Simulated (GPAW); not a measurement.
# TiGa: single point with PBE

Crystal: TiGa.

```
Ga Ti
1.0
     2.79596    0.00000    0.00000
     0.00000    2.79596    0.00000
     0.00000    0.00000    3.95289
Ga Ti
1 1
Direct
  0.99424 0.00648 0.99819
  0.50032 0.51625 0.50440
```

The cell comes from a database or a generator and needn't be the stable form of this composition.

The cell isn't the ideal one: atoms moved at random, drawn with an rms of 0.05 Å.

```
Program             : GPAW 26.7.0
Task                : single point
Functional          : PBE
Potentials or basis : GPAW PAW data sets (gpaw-data 1.2.1)
Cutoff              : 600 eV
Basis               : pw
k mesh              : 9 × 9 × 7
Occupations         : fermi-dirac, width 0.05 eV
Spin                : no spin polarisation
Maxiter             : 150
```

```yaml
Pressure: 2.8 GPa
Largest_force: 0.223 eV/Å
Band_gap_on_the_k_mesh: none (metal or under the smearing width)
```

Forces in eV/Å, atoms in the order of the input:
```
Ga   0.070  0.112  0.180
Ti  -0.070 -0.112 -0.180
```

Stress tensor (GPa, compression positive):
```
2.83 0.01 0.03
0.01 2.82 0.06
0.03 0.06 2.65
```

Levels at points of the mesh, in eV from the Fermi level:
```csv
k point,band 6,band 7,band 8,band 9,band 10,band 11
"(0.00, 0.00, 0.00)",-1.72,-0.90,-0.43,2.25,2.25,3.32
```

Wall time 54 s on 1 thread of Arm Neoverse V2, on a shared host, peak memory 0.28 GiB.
